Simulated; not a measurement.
## NbRu: course of a relaxation

The calculation used an electronic-structure code, DFT PBEsol, scalar-relativistic, plane waves, PAW. Run with 420 eV cutoff, 16×16×16 k-mesh, Gaussian smearing of 0.10 eV, no spin polarisation.

What was changed: biaxial strain in the a-b plane, c and atoms relaxed: +2.0 %.

Command:

```bash
dft run input.yaml --threads 1 --pin off --max-ram 2560MiB --backend cpu --events-out ev --progress --plain --runs-dir out
```

Input:

```yaml
crystal:
  lattice:
    - [3.2019701297, 0.0, 0.0]
    - [0.0, 3.2019701297, 0.0]
    - [0.0, 0.0, 3.1015161649]
  atoms:
    - { symbol: Nb, position: [0.0, 0.0, 0.0] }
    - { symbol: Ru, position: [0.5, 0.5, 0.5] }
basis:
  ecutwfc: 420
kpoints:
  mp_grid: { grid: [16, 16, 16] }
hamiltonian:
  xc: pbesol
scf:
  occupations: { method: gaussian, width: 0.1 }
output:
  forces: true
  stress: true
  eigenvalues: true
relax:
  adjacent_minimum: "off"
  f_tol: 0.008
  max_steps: 40
  cell: { stress_tol: 0.015, fix: [a, b, gamma] }
```

F is the free energy. Steps run on the plane waves of an earlier cell, but the last one, and at times one on the way, on a freshly chosen basis, so a repeated geometry can differ a little in energy. The held parts of the cell keep their stress, so P needn't end at zero.

Steps:

| step | F − F(1) (eV) | largest force component (eV/Å) | V (Å³/atom) | P (GPa) |
| --- | --- | --- | --- | --- |
| 1 | 0.0000 | 0.000 | 15.899 | -6.55 |
| 2 | -0.0108 | 0.000 | 15.134 | 5.98 |
| 3 | -0.0249 | 0.000 | 15.508 | -0.61 |
| 4 | -0.0255 | 0.000 | 15.443 | 0.46 |
| 5 | -0.0253 | 0.000 | 15.443 | 0.46 |

Relaxed structure:

```cif
data_structure
_symmetry_space_group_name_H-M 'P 1'
_symmetry_Int_Tables_number 1
_cell_length_a 3.2020
_cell_length_b 3.2020
_cell_length_c 3.0126
_cell_angle_alpha 90.000
_cell_angle_beta 90.000
_cell_angle_gamma 90.000
_cell_volume 30.89
loop_
_atom_site_label
_atom_site_type_symbol
_atom_site_fract_x
_atom_site_fract_y
_atom_site_fract_z
_atom_site_occupancy
Nb1 Nb 0.00000 0.00000 0.00000 1
Ru1 Ru 0.50000 0.50000 0.50000 1
```

The structure is tetragonal, space group P4/mmm (No. 123). Conventional cell: a = 3.202 Å, b = 3.202 Å, c = 3.013 Å, α = 90.00°, β = 90.00°, γ = 90.00°. Nb (site symmetry 4/mmm) is surrounded by 8 Ru at 2.72 Å and 2 Nb at 3.01 Å. Ru (site symmetry 4/mmm) is surrounded by 8 Nb at 2.72 Å and 2 Ru at 3.01 Å.

The run converged. The run took 65 s on 1 thread of Intel(R) Xeon(R) Platinum 8259CL CPU @ 2.50GHz (Skylake/Cascade Lake), with other jobs on the host, peak memory 0.56 GiB.